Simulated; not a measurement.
ZrO2:

```
CELL_PARAMETERS angstrom
6.63501 -1.99278 0.00000
6.63501 1.99278 0.00000
-2.07637 0.00000 6.74435
ATOMIC_POSITIONS crystal
Zr 0.89898 0.89898 0.78825
Zr 0.80723 0.80723 0.21205
Zr 0.19277 0.19277 0.78795
Zr 0.10102 0.10102 0.21175
O 0.94100 0.94100 0.12189
O 0.35592 0.35592 0.79075
O 0.87017 0.87017 0.49545
O 0.73976 0.73976 0.85403
O 0.26024 0.26024 0.14597
O 0.12983 0.12983 0.50455
O 0.64408 0.64408 0.20925
O 0.05900 0.05900 0.87811
```

The cell comes from a database or a generator and needn't be the stable form of this composition.

- Program: an electronic-structure code
- Task: relaxation of cell and atoms
- Functional: BLYP
- Potentials or basis: built-in PAW
- Cutoff: 420 eV (not typed: the program's choice for these potentials)
- k mesh: 5 × 5 × 3
- Occupations: fermi-dirac, width 0.05 eV
- Spin: no spin polarisation

At the start: volume 14.86 Å³/atom.

How do energy, volume and symmetry change on relaxing?

It ends after 9 steps and the volume is 15.46 Å³/atom (+4.0 %); space group C2/m (No. 12, to 0.05 Å).

The path:
```csv
step,energy change (eV),largest force (eV/Å),volume (Å³)
1,0.0000,0.1767,178.35
2,-0.1053,0.0617,186.92
3,-0.1214,0.0476,185.27
4,-0.1221,0.0293,185.11
5,-0.1221,0.0193,185.15
6,-0.1222,0.0031,185.14
7,-0.1567,0.0050,185.14
8,-0.1556,0.0062,185.48
9,-0.1570,0.0061,185.48
```

Final structure:
```
CELL_PARAMETERS angstrom
6.71447 -2.01710 -0.00764
6.71447 2.01710 -0.00764
-2.10900 0.00000 6.84980
ATOMIC_POSITIONS crystal
Zr 0.89920 0.89920 0.78719
Zr 0.80807 0.80807 0.21437
Zr 0.19193 0.19193 0.78563
Zr 0.10080 0.10080 0.21281
O 0.94132 0.94132 0.12297
O 0.35585 0.35585 0.78816
O 0.87078 0.87078 0.49586
O 0.73883 0.73883 0.85109
O 0.26117 0.26117 0.14891
O 0.12922 0.12922 0.50414
O 0.64415 0.64415 0.21184
O 0.05868 0.05868 0.87703
```

Caveat: the plane-wave basis is chosen anew once the cell has moved, so the energies of steps on either side of that aren't comparable; the pressure holds a Pulay correction of +0.7 GPa for the finite cutoff; the PAW data sets come from PBE, with cores solved anew for the run's functional, which leaves a small shift of forces and pressure.

Time and hardware: the BLYP cell relaxation behind this (12 atoms in its input) took 45 s on 4 threads of Arm Neoverse V1, with a peak memory of 0.72 GiB. Launch command: `dft run input.yaml --threads 4 --pin off --max-ram 11264MiB --backend cpu --events-out ev --progress --plain --runs-dir out`. The host was shared with other jobs. The program was a development build.
